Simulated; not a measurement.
**W3N4: a film clamped to a substrate**

Method: DFT PBEsol, scalar-relativistic, plane waves, PAW. Cutoff 420 eV, Γ-centred 10×10×10 k-points, Gaussian smearing of 0.15 eV. Spin–orbit coupling is left out, which matters for the heavy elements here. No spin polarisation. Energies are free energies at this smearing, counted from the undisturbed cell; pressure is positive in compression.

The starting cell (relaxed at this level; with this scan's settings it stands at -0.2 GPa; it needn't be the usual structure):

```
W N
1.0
     4.17987    0.00000    0.00000
     0.00000    4.17987    0.00000
     0.00000    0.00000    4.17987
W N
3 4
Direct
  0.50000 0.50000 0.00000
  0.00000 0.50000 0.50000
  0.50000 0.00000 0.50000
  0.50000 0.50000 0.50000
  0.50000 0.00000 0.00000
  0.00000 0.50000 0.00000
  0.00000 0.00000 0.50000
```

The cell (7 atoms, V0 = 73.03 Å³) is strained by p along both x and y and by q along z, fractional coordinates fixed. τp = (1/V0) ∂E/∂p = (σxx + σyy)(1 + p)(1 + q) and τq = (1/V0) ∂E/∂q = σzz(1 + p)², with tension positive.

| p | q | ΔE (meV/atom) | τp (GPa) | τq (GPa) |
| --- | --- | --- | --- | --- |
| 0.000 | 0.000 | 0.00 | 0.37 | 0.19 |
| -0.025 | 0.000 | 41.76 | -54.21 | -8.56 |
| 0.025 | 0.000 | 36.04 | 42.07 | 7.91 |
| 0.000 | -0.025 | 17.69 | -7.58 | -23.38 |
| 0.000 | 0.025 | 14.48 | 8.81 | 16.65 |

**Question.** Get the second derivatives of the energy density.

**Answer.** Central differences give A = ∂τp/∂p = 1926 GPa (C11 + C22 + 2 C12), C = ∂τq/∂q = 801 GPa (C33) and the cross term B = ∂τq/∂p = 329 GPa (C13 + C23); ∂τp/∂q = 328 GPa must equal B, and any difference shows higher-order terms. The ions are clamped. In a cubic crystal C11 = C = 801, C12 = B/2 = 165 GPa and A should be 2(C11 + C12) = 1931 GPa; the bulk modulus is (C11 + 2 C12)/3 = 377 GPa.

**Question.** A film of this crystal grows with z along the normal on a substrate that imposes p. How does its thickness respond, and what does the misfit cost?

**Answer.** Count p and q from the stress-free cell. A free surface needs τq = 0, so q = −(B/C) p = -0.41 p. The energy density left is (A − B²/C) p²/2 = M p², with the biaxial modulus M = 895 GPa; a misfit of 1 % costs 5.83 meV/atom, against 6.27 meV/atom if the thickness were held.

At p = -0.050 the energies along q are 324.0 (q = -0.050), 232.5 (q = -0.025), 186.1 (q = 0.000), 173.2 (q = 0.025), 182.8 (q = 0.050) meV/atom.

**Question.** Does the linear rule hold at this misfit?

**Answer.** A parabola through the lowest point and its neighbours has its minimum at q = 0.027, 173.1 meV/atom. With the stress left in the starting cell, τp0 and τq0, linear elasticity gives q = −(τq0 + Bp)/C = 0.020 and E = V0(τp0 p + τq0 q + Ap²/2 + Bpq + Cq²/2)/N = 144.7 meV/atom. The energies differ by more than a tenth, so the quadratic law fails here: the gap holds the anharmonic part, with some error from the wide steps. Cubic terms also shift the vertex of so wide a parabola.

In a metal these slopes depend on the k mesh and the smearing.

The crystal is very stiff along its cube axes but couples them weakly: C11 is 801 GPa against 165 GPa for C12. The cell is rocksalt-like with ordered metal vacancies, and straight W–N chains run along each axis. Axial strain therefore changes the length of strong, partly covalent W 5d–N 2p bonds directly, while the transverse response is probably weak because it acts mainly through softer interactions between chains. This is why letting the thickness relax lowers the cost of a 1 % misfit only from 6.27 to 5.83 meV/atom.

Compression raises the energy more than equal stretching in both directions, as expected when short-range repulsion steepens the bonding potential. The quadratic law thus underestimates the cost of the large compressive misfit, and it should not be assumed to err the same way in tension. Every atom sits on an inversion centre that these strains preserve, so clamping the ions suppresses no symmetry-preserving relaxation. Shear and symmetry-breaking displacements remain untested, so the stiffness found here does not establish mechanical or dynamical stability.

Timing: 25 of the runs behind this (PBEsol single point; inputs of 7 atoms) needed 1.5 to 5 s of wall time each (median 3.4 s), on 2 threads of AMD EPYC 9R45 (Zen 5) or Intel Xeon at 2.7 GHz. Launch command: `dft run input.yaml --threads 2 --pin off --max-ram 5120MiB --backend cpu --events-out ev --progress --plain --runs-dir out`. The hosts were shared, and the program was a development build.
